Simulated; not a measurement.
# Quasi-harmonic thermodynamics of PbSe (Clausthalite, Fm-3m), part 2 of 4

Wanted: α(T), C_P(T) and B(T) of PbSe (Clausthalite) in the quasi-harmonic approximation.

Measurements to reproduce:
- heat capacity C_P per formula unit 50 J/mol/K near room temperature (given in “The role of ionized impurity scattering on the thermoelectric performances of rock salt AgPbmSnSe2+m”, 2016, arxiv:1604.03822)

DFT LDA, scalar-relativistic, plane waves, PAW (the session's first sound run).

So far. Step 2 (Probe on a coarse mesh): The start is under -2.2 GPa at this level and looks like an insulator or semiconductor on this mesh.

**4. Relaxing to small residual forces and stress**

The thresholds are tightened for a last relaxation ahead of the phonons, and where mesh or smearing change with them the cell follows.

The input, input.yaml:

```yaml
crystal:
  lattice:
    - [0.0, 3.0214651372, 3.0214651372]
    - [3.0214651372, 0.0, 3.0214651372]
    - [3.0214651372, 3.0214651372, 0.0]
  atoms:
    - { symbol: Pb, position: [0.0, 0.0, 0.0] }
    - { symbol: Se, position: [0.5, 0.5, 0.5] }
kpoints:
  mp_grid: { grid: [12, 12, 12] }
hamiltonian:
  xc: lda
scf:
  occupations: { method: gaussian, width: 0.01 }
  lower_state_search: "off"
output:
  forces: true
  stress: true
  eigenvalues: true
  write_density: true
  write_potential: true
  elf: true
  volumetric_format: npy
relax:
  adjacent_minimum: "off"
  f_tol: 0.001
  max_steps: 60
  cell: { stress_tol: 0.01 }
```

Run with:

```sh
dft run input.yaml --threads 8 --pin off --max-ram 16384MiB --backend cpu --events-out ev --progress --plain --runs-dir out
```

Numbers of over 12 decimals in the logs are rounded to 6 here.

The log of the run:

```text
[...]
Crystal: 2 atoms, lattice volume = 55.167 Å³
Basis set: ecut = 420 eV, 1067 PW (Γ)
Bands: 19, of which v1, the nominal top of the filled ones, is band 15 counted from 1 (14 counted from 0)
Symmetry: 48 space group operations
[...]
k-points: 72 of 1728
[...]
SCF iter   1: F=—  HF=-16986.659434 eV  |F-HF|=—  |Δ(HF+E_count)|=         —  Δρ=4.27e-3  dr2=6.63e-3  ethr=1.77e-3  ⟨swp⟩=6.3  Hψ=6622  notcnv=0
[...]
SCF iter   6: F=-16986.656097 eV  HF=-16986.656097 eV  |F-HF|=4.53e-8  |Δ(HF+E_count)|=   4.37e-7  Δρ=9.07e-6  dr2=5.54e-8  ethr=3.33e-10  ⟨swp⟩=9.2  Hψ=9853  notcnv=0
SCF 1 converged in 6 iterations: F = -16986.656097 eV  dr2 = 5.54e-8
[...]
relax step   1: F+E_penalty+E_count = -16986.65609721 eV  Δ(F+E_penalty+E_count) = +0.000e0 eV  max|allowed force component| = 1.274e-30 eV/Å  Δτ_max = 0.0000 Å  P = -0.026 GPa  Ω = 55.167 Å³  (6 SCF iters, dr2 threshold 1.00e-7 eV, accepted)
Crystal: 2 atoms, lattice volume = 55.128 Å³
[...]
SCF iter   4: F=-16986.656104 eV  HF=-16986.656104 eV  |F-HF|=2.91e-11  |Δ(HF+E_count)|=   2.54e-9  Δρ=5.04e-7  dr2=9.40e-11  ethr=5.43e-12  ⟨swp⟩=5.3  Hψ=7608  notcnv=0
SCF 2 converged in 4 iterations: F = -16986.656104 eV  dr2 = 9.40e-11
relax step   2: F+E_penalty+E_count = -16986.65610430 eV  Δ(F+E_penalty+E_count) = -7.091e-6 eV  max|allowed force component| = 4.076e-30 eV/Å  Δτ_max = 0.0000 Å  P = +0.016 GPa  Ω = 55.128 Å³  energy of the carried Pulay correction = +5.862e-6 eV  (4 SCF iters, dr2 threshold 1.63e-9 eV, accepted)
Crystal: 2 atoms, lattice volume = 55.143 Å³
[...]
SCF iter   4: F=-16986.656103 eV  HF=-16986.656103 eV  |F-HF|=3.64e-12  |Δ(HF+E_count)|=  5.86e-10  Δρ=2.09e-7  dr2=1.09e-11  ethr=2.12e-12  ⟨swp⟩=6.8  Hψ=6445  notcnv=0
SCF 3 converged in 4 iterations: F = -16986.656103 eV  dr2 = 1.09e-11
relax step   3: F+E_penalty+E_count = -16986.65610279 eV  Δ(F+E_penalty+E_count) = +1.508e-6 eV  max|allowed force component| = 7.560e-31 eV/Å  Δτ_max = 0.0000 Å  P = -0.000 GPa  Ω = 55.143 Å³  energy of the carried Pulay correction = +3.607e-6 eV  (4 SCF iters, dr2 threshold 6.36e-10 eV, accepted)
[...]
SCF iter   1: F=—  HF=-16986.656100 eV  |F-HF|=—  |Δ(HF+E_count)|=         —  Δρ=4.86e-7  dr2=5.86e-11  ethr=1.01e-7  ⟨swp⟩=3.1  Hψ=10733  notcnv=0
eigensolver tolerance schedule: the retry pair's looser diagonalisation over-reported the residual by 517241.10 of it (diagonalisation noise at an unbounded share of the residual, at the tolerance the schedule requests for it); recorded, not acted on — ethr = c·dr2/N_el stays at c = 1.0e-1
SCF iter   2: F=—  HF=-16986.656100 eV  |F-HF|=—  |Δ(HF+E_count)|=   7.14e-7  Δρ=2.56e-7  dr2=2.38e-11  ethr=1.95e-13 (applied; sched 1.00e-12)  ⟨swp⟩=4.0  Hψ=4008  notcnv=0
[...]
SCF iter   6: F=-16986.656100 eV  HF=-16986.656100 eV  |F-HF|=0.00e0  |Δ(HF+E_count)|=    0.00e0  Δρ=1.41e-8  dr2=9.47e-14  ethr=1.00e-12  ⟨swp⟩=4.9  Hψ=5007  notcnv=0
SCF 4 converged in 6 iterations: F = -16986.656100 eV  dr2 = 9.47e-14
relax step   4: F+E_penalty+E_count = -16986.65609962 eV  Δ(F+E_penalty+E_count) = +3.171e-6 eV  max|allowed force component| = 7.313e-31 eV/Å  Δτ_max = 0.0000 Å  P = -0.000 GPa  Ω = 55.143 Å³  stress off target by 1.24e-4 GPa  SCF on the basis re-selected at this cell (its energy is not comparable with the rows above)  (6 SCF iters)
[...]
SCF converged after 6 iterations
Free energy (F): -16986.656100 eV
[...]
Internal energy: -16986.656100 eV  (E = F + TS)
E sigma→0 (E₀):  -16986.656100 eV
Entropy (-TS):   -0.000000 eV (-0.000 meV/atom)
Fermi energy:    9.372247 eV
[...]
--- Stress (GPa, compression-positive) ---
       -0.000124      -0.000000      -0.000000
       -0.000000      -0.000124      -0.000000
       -0.000000      -0.000000      -0.000124
  P = ⅓ Tr σ = -0.0001 GPa (-0.001 kbar)
--- Band table (eV; the first three rows and the last of 72) ---
  k-point 0: bands = [... 11 lower, 2.9529, 7.2933, 7.2933, 7.2933, 14.0163, 14.0163, 14.0163, 15.7552]
  k-point 1: bands = [... 11 lower, 2.7474, 7.3134, 7.3134, 7.4407, 13.4222, 13.6594, 13.6594, 15.6143]
  k-point 2: bands = [... 11 lower, 2.2259, 7.3736, 7.3736, 7.7913, 12.3712, 12.9157, 12.9157, 15.5094]
  k-point 71: bands = [... 11 lower, 1.0627, 4.7911, 4.7911, 8.4819, 11.0802, 14.2251, 14.2251, 17.0663]
--- Relaxed structure (3 steps of the walk, 3 accepted, 1 SCFs on fresh bases) ---
[...]
cell:  # Å, volume = 55.1432 Å³
    - [0, 3.021023, 3.021023]
    - [3.021023, 0, 3.021023]
    - [3.021023, 3.021023, 0]
  atoms:
    - { symbol: Pb, position: [0, 0, 0] }
    - { symbol: Se, position: [0.5, 0.5, 0.5] }
```

Elapsed: 2.2 s, on 8 threads of Arm Neoverse V2, shared host; peak memory 0.46 GiB.

Little changed from the start: no atom moved by 0.005 Å and no cell edge by 0.1 %.

Numbers from this step:

```
pressure          : -1.24e-4 GPa
volume per atom   : 27.57 Å³/atom
gap on the k-mesh : 0.04922 eV
```

ELF in the ac plane of the conventional cell at fractional y = 0.000, with atoms of Pb and Se within 0.2 Å of it. It is the smooth field of the valence electrons, not physical close to the nuclei.

Ten even steps from '_' (0.01) to '@' (0.78), each cell a mean:
```
__::==--==%%@@##==++@@@@++--==--__
--====----##@@@@@@@@@@%%==::==++--
====--::::++%%@@@@@@%%**--..--====
----::....::==++****++--..__..::--
**++==::__..::------::..__..--==++
@@@@##==::::--========::..--**%%@@
@@@@@@##----====----++==::++%%@@@@
==##@@%%==--==::____--==--**@@@@++
::##@@%%======..____--==--**@@@@==
**@@@@##----++--..::====--++@@@@##
@@@@@@**::::==++======--::==%%@@@@
%%##**--....::--==----::..::++##%%
==--::..__..::--====--::__..::--==
==--::....--**##%%%%##==::..::----
==++==::::**@@@@@@@@@@##==::--====
..--++----##@@@@####@@@@++--====::
__..======%%@@**::==@@@@**--==--__
```
Columns run along a (6.0 Å), rows up along c (6.0 Å), edges of the conventional cell, whose origin can differ from the input's. Atoms in or near the plane, at fractional coordinates: Pb at (0.00, 0.00), Pb at (0.50, 0.50), Se at (0.50, 0.00), Se at (0.00, 0.50).

Valence density in the ac plane of the conventional cell at fractional y = 0.000, with atoms of Pb and Se within 0.2 Å of it. It is the smooth field of the valence electrons, not physical close to the nuclei.

Ten steps, logarithmic in the rise over the least value, from '0' (0 e/Å³) to '9' (33 e/Å³), each cell a mean:
```
65310126984110246
43200013542100134
21100011211000012
10000000110000000
10000000100000001
21100011221000011
43100023443100124
86210135664201148
97310136764211259
74210124653100136
32100012332100112
11000001110000001
00000000000000000
11000001110000001
32100012321100123
54210124763100135
75310137984211246
```
Columns run along a (6.0 Å), rows up along c (6.0 Å), edges of the conventional cell, whose origin can differ from the input's. Atoms in or near the plane, at fractional coordinates: Pb at (0.00, 0.00), Pb at (0.50, 0.50), Se at (0.50, 0.00), Se at (0.00, 0.50).

Electrostatic potential energy in the ac plane of the conventional cell at fractional y = 0.000, with atoms of Pb and Se within 0.2 Å of it. With pseudopotentials it is smooth inside the atoms' cores, unlike the true potential.

Ten even steps from '0' (-32 eV) to '9' (12 eV), each cell a mean:
```
20179855764798501
00589975545899720
46899997678999875
89999999999999998
99999999889999999
68999986457999987
55799850002799854
75589710210589746
86589710320489657
65699830000699755
56899973115899975
89999998778999998
99999999999999999
78999999889999987
13799986557999851
00389965655899600
30179856875698402
```
Columns run along a (6.0 Å; values clipped at the 3rd and 97th percentile), rows up along c (6.0 Å), edges of the conventional cell, whose origin can differ from the input's. Atoms in or near the plane, at fractional coordinates: Pb at (0.00, 0.00), Pb at (0.50, 0.50), Se at (0.50, 0.00), Se at (0.00, 0.50).

The residual pressure is -1.2e-4 GPa, small enough for phonons.

[end of part 2 of 4]

[Logs are printed without paths, hosts, clocks, repeated set-up lines and the standing remarks that a program may print on its own settings, such as how far it seeks lower states.]

[Hosts, paths, dates, database ids (printed as entryN), source tags and the programs' standing remarks are cut or masked in the printed files.]

[A step with changed settings may run another functional than the one named; its input shows which.]
